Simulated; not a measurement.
## What a change of settings does to a run on LaTe

Structure from Materials Project entry mp-1560 (possibly hypothetical), not relaxed further. The listed cell was then made from it by scaling, straining or moving an atom.

First run: DFT, r2SCAN, PAW with the program's default frozen-core files, scalar-relativistic.

Command: `dft run input.yaml --threads 1 --pin off --max-ram 2048MiB --backend cpu --events-out ev --progress --plain --runs-dir out` The run took 12 s on 1 thread of Arm Neoverse V1, with other jobs on the host, peak memory 0.61 GiB.

```yaml
crystal:
  lattice:
    - [0.0, 3.3108160607, 3.3108160607]
    - [3.3108160607, 0.0, 3.3108160607]
    - [3.3108160607, 3.3108160607, 0.0]
  atoms:
    - { symbol: La, position: [0.0, 0.0, 0.0] }
    - { symbol: Te, position: [0.5, 0.5, 0.5] }
kpoints:
  mp_grid: { grid: [9, 9, 9] }
scf:
  occupations: { method: fermi_dirac, width: 0.05 }
hamiltonian:
  xc: r2scan
  pseudopotentials: { kind: paw }
output:
  forces: true
  stress: true
  eigenvalues: true
  efg: { contact_densities: true }
```

Result: converged; pressure -2.96 GPa; 7 SCF iterations.

Spin–orbit coupling is left out, though it moves levels of the heavy atoms by tenths of an eV or more.

The input is then changed:

```diff
@@ -11,7 +11,9 @@
 scf:
   occupations: { method: fermi_dirac, width: 0.05 }
+  algorithm: density_mixing
 hamiltonian:
   xc: r2scan
   pseudopotentials: { kind: paw }
+  hubbard: { sites: [{ species: La, l: f, u_eff: 4.0 }], double_counting: fll }
 output:
   forces: true
@@ -19,3 +21,4 @@
   eigenvalues: true
   efg: { contact_densities: true }
+accuracy: medium
```

Q: What does the second run give?

A: It converged; pressure -2.46 GPa; 8 SCF iterations.

The results part of its log:

```
SCF 1 converged in 8 iterations: F = -13262.884722 eV  dr2 = 1.92e-8
  greatest PAW one-centre occupation: 0.997 electrons in one spin orbital (limit 2), on the Te atom at site 1 (counted from 0), in its partial waves of l = 2
SCF converged after 8 iterations
Free energy (F): -13262.884722 eV
Harris-Foulkes:  -13262.884722 eV  (|F-HF|=2.25e-8)
Internal energy: -13262.873834 eV  (E = F + TS)
E sigma→0 (E₀):  -13262.879278 eV
Entropy (-TS):   -0.010888 eV (-5.444 meV/atom)
Fermi energy:    10.788935 eV
--- Per-component energies (eV) ---
  E_band       = -327.096093
  E_kinetic    = 371.134973
  E_local      = -1728.757451  (includes V_loc(G=0)·N_el)
  E_nonlocal   = -217.854076
  E_hartree    = 979.975244
  E_xc         = -247.606323
  E_vxc        = -271.829259  (∫ρ·V_xc dr)
  E_hubbard    = 0.163779  (on-site DFT+U / exact-exchange correction)
  E_vhub       = 0.162588  (the Hubbard potential's part of the band-sum identity)
  E_paw        = -10123.780883  (= ΣΔE_a)
  E_vpaw       = -454.557972  (= ΣTr[D̂ρ^β])
  E_aug_tail   = -0.000037  (compensation charges beyond the density's cutoff)
  E_vtau       = 14.650419  (kinetic-family band-sum trace: ∫τ·v_τ [+ j·A + Jᵃ·Aᵃ] dr)
  E_ewald      = -2296.502429
  E_core_change = 0.353368  (= ΣΔE_core)
  E_smearing   = -0.010888  (= −TS)
  E_closure    = 0.000000  (closes the sum)
  Σ components = -13262.884722   (vs F -13262.884722, Δ=0.00e0)
--- Forces (eV/Å), atoms counted from 1 ---
  atom   1  La    -0.00000000     0.00000000     0.00000000
  atom   2  Te     0.00000000    -0.00000000    -0.00000000
  max |Σ_I F_I| component: 3.12e-29 eV/Å
--- Stress (GPa, compression-positive) ---
       -2.462745       0.000000       0.000000
        0.000000      -2.462745       0.000000
       -0.000000       0.000000      -2.462745
  P = ⅓ Tr σ = -2.4627 GPa (-24.627 kbar)
--- PAW observables at the nuclei: V_zz in 10²¹ V/m², potentials from the cell's mean, atoms counted from 1 ---
  atom   1  La V_zz =    -0.000000   η = 0.0000   by run symmetry: forbidden
            electrostatic potential = -9872.307420 V   contact ρ = 2245789.772164 e/Å³
  atom   2  Te V_zz =    -0.000000   η = 0.0000   by run symmetry: forbidden
            electrostatic potential = -8649.277828 V   contact ρ = 1467787.573535 e/Å³
--- Band table (eV; the first three rows and the last of 35) ---
  k-point 0: bands = ["-27.7566", "-27.7566", "-27.7348", "-27.7348", "-27.7348", "-24.6889", "-7.8375", "-7.8375", "-7.8375", "-2.1052", "8.1043", "8.1043", "8.1043", "10.6125", "10.6125", "10.6125", "11.1786", "11.1786", "12.1737", "13.1494", "13.4867", "13.4867"]
  k-point 1: bands = ["-27.7566", "-27.7566", "-27.7347", "-27.7347", "-27.7347", "-24.6873", "-7.8771", "-7.8385", "-7.8385", "-2.0084", "7.5887", "7.8089", "7.8089", "10.7376", "10.7803", "10.7803", "11.6229", "11.6229", "12.6955", "13.2159", "13.4821", "13.4821"]
  k-point 2: bands = ["-27.7566", "-27.7566", "-27.7346", "-27.7346", "-27.7346", "-24.6830", "-7.9736", "-7.8409", "-7.8409", "-1.7583", "6.6442", "7.2683", "7.2683", "10.9761", "11.2099", "11.2099", "12.5681", "12.5681", "13.3331", "13.4612", "13.4612", "13.4911"]
  k-point 34: bands = ["-27.7585", "-27.7564", "-27.7345", "-27.7344", "-27.7340", "-24.6672", "-8.0043", "-7.9620", "-7.9225", "-1.5518", "6.3476", "6.7562", "6.8806", "11.0767", "11.7502", "12.8075", "13.1725", "13.2160", "13.3355", "13.4338", "13.4575", "13.5208"]
Occupation matrices written to <dir>
```
